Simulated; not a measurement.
## Pressure against volume: SnS

```
Sn S
1.0
     0.00000    2.90000    2.90000
     2.90000    0.00000    2.90000
     2.90000    2.90000    0.00000
Sn S
1 1
Cartesian
  2.9000 2.9000 2.9000
  0.0000 0.0000 0.0000
```

The cell is COD entry 1537798, as deposited and not checked against the literature; nothing was relaxed.

Spin–orbit coupling is left out, though it moves levels of the heavy atoms by tenths of an eV or more.

Methods: DFT, PBE, all-electron LAPW, scalar-relativistic; DFT, PBE, PAW with the program's default frozen-core files, scalar-relativistic.

For LAPW: a Γ-centred 9×9×9 k mesh, Fermi–Dirac smearing of 0.03 eV, basis error target 0.5 meV/atom, no spin polarisation. PAW takes a cutoff of 420 eV at this cell. The runs share mesh, smearing and spin set-up. Plane-wave (PAW) pressures include the program's estimate of the Pulay term.

The cell above is scaled evenly, with fractional coordinates and shape held.

| V/V(cell) | V (Å³/atom) | P, LAPW (GPa) | P, PAW (GPa) | free energy over the lowest listed, PAW (meV/atom) |
| --- | --- | --- | --- | --- |
| 0.9400 | 22.926 | 5.60 | 5.61 | 33.7 |
| 0.9600 | 23.413 | 4.07 | 4.07 | 19.0 |
| 0.9800 | 23.901 | 2.68 | 2.68 | 8.8 |
| 0.9900 | 24.145 | 2.03 | 2.03 | 5.2 |
| 1.0000 | 24.389 | 1.42 | 1.42 | 2.6 |
| 1.0100 | 24.633 | 0.84 | 0.84 | 0.8 |
| 1.0200 | 24.877 | 0.29 | 0.28 | 0.0 |
| 1.0400 | 25.365 | -0.74 | -0.74 | 0.7 |
| 1.0600 | 25.852 | -1.67 | -1.67 | 4.4 |

**Question.** What do Birch–Murnaghan fits to the pressures give?

**Answer.** LAPW: V0 = 25.01 Å³/atom, B0 = 54 GPa, B0′ = 4.1; PAW: V0 = 25.01 Å³/atom, B0 = 54 GPa, B0′ = 4.1.

PAW's V0 lies 0.00 % from the all-electron value and its B0 0.0 %. Symmetry fixes shape and coordinates here, so this is the relaxed modulus.

Cost: 18 timed runs behind this (inputs of 2 atoms) took 2.2 to 10 s of wall time each (median 4.6 s), on one thread of Intel Xeon Platinum 8488C (Sapphire Rapids), where recorded. Some hosts were shared, and the program was a development build.
